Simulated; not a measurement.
## TaGe2: start and end of a relaxation

Recipe of this trial structure of TaGe2: random cell by space group and Wyckoff sites (P6/mmm, No. 191). The dimensions are guesses.

start.xyz

```xyz
3
Lattice="3.5187 0.0000 0.0000 -1.7594 3.0473 0.0000 0.0000 0.0000 6.0850" Properties=species:S:1:pos:R:3 pbc="T T T"
Ta    0.0000    0.0000    0.0000
Ge    0.0000    2.0315    0.0000
Ge    1.7594    1.0158    0.0000
```

Theory: DFT PBE, scalar-relativistic, plane waves, PAW. Cutoff 420 eV, Gaussian smearing, Γ-centred meshes. Cell and atoms relax first on a coarse mesh and then on a finer one. In between, the cell is made exact in the group found at 0.06 Å. In metals the finer mesh still leaves noise of several meV/atom or more. The steps can't lower the symmetry of their start. No spin polarisation.

end.xyz

```xyz
3
Lattice="4.8619 0.0000 0.0000 -2.4309 4.2105 0.0000 0.0000 0.0000 2.7018" Properties=species:S:1:pos:R:3 pbc="T T T"
Ta    0.0000    0.0000    0.0000
Ge    0.0000    2.8070    0.0000
Ge    2.4309    1.4035    0.0000
```

The symmetry stays P6/mmm (No. 191). The volume per atom shrinks by 15.2 %, from 21.7 to 18.4 Å³. The shortest distance goes from 2.03 Å (Ta–Ge and Ge–Ge) to 2.70 Å (Ge–Ge and Ta–Ta). The ratio c/a of the conventional cell changes by a factor of 0.32. The energy falls by about 8.3 eV/atom (the start's value is from the coarse mesh).

```
Volume per atom                             : 18.44 Å³
Density                                     : 9.79 g/cm³
Formation energy                            : +0.38 eV/atom
Gap on the 12×12×18 mesh of the 3-atom cell : 0 eV (a metal)
```

Formation energies are uncorrected and refer to the elements' standard structures at the same level. The separate elements lie lower, so it is unstable against them.

The last run used Gaussian smearing of 0.10 eV. Spin–orbit coupling, which can matter for Ta, is left out. A structure relaxed within its symmetry needn't be a true minimum. In all, the 4 runs took 2.4 min on 1 thread of Intel(R) Xeon(R) Platinum 8259CL CPU @ 2.50GHz (Skylake/Cascade Lake) (shared host). Another cell of TaGe2 relaxed alike, in P6_222 (a cell as deposited in COD), lies 0.60 eV/atom lower, so this cell isn't the stable form at this level.
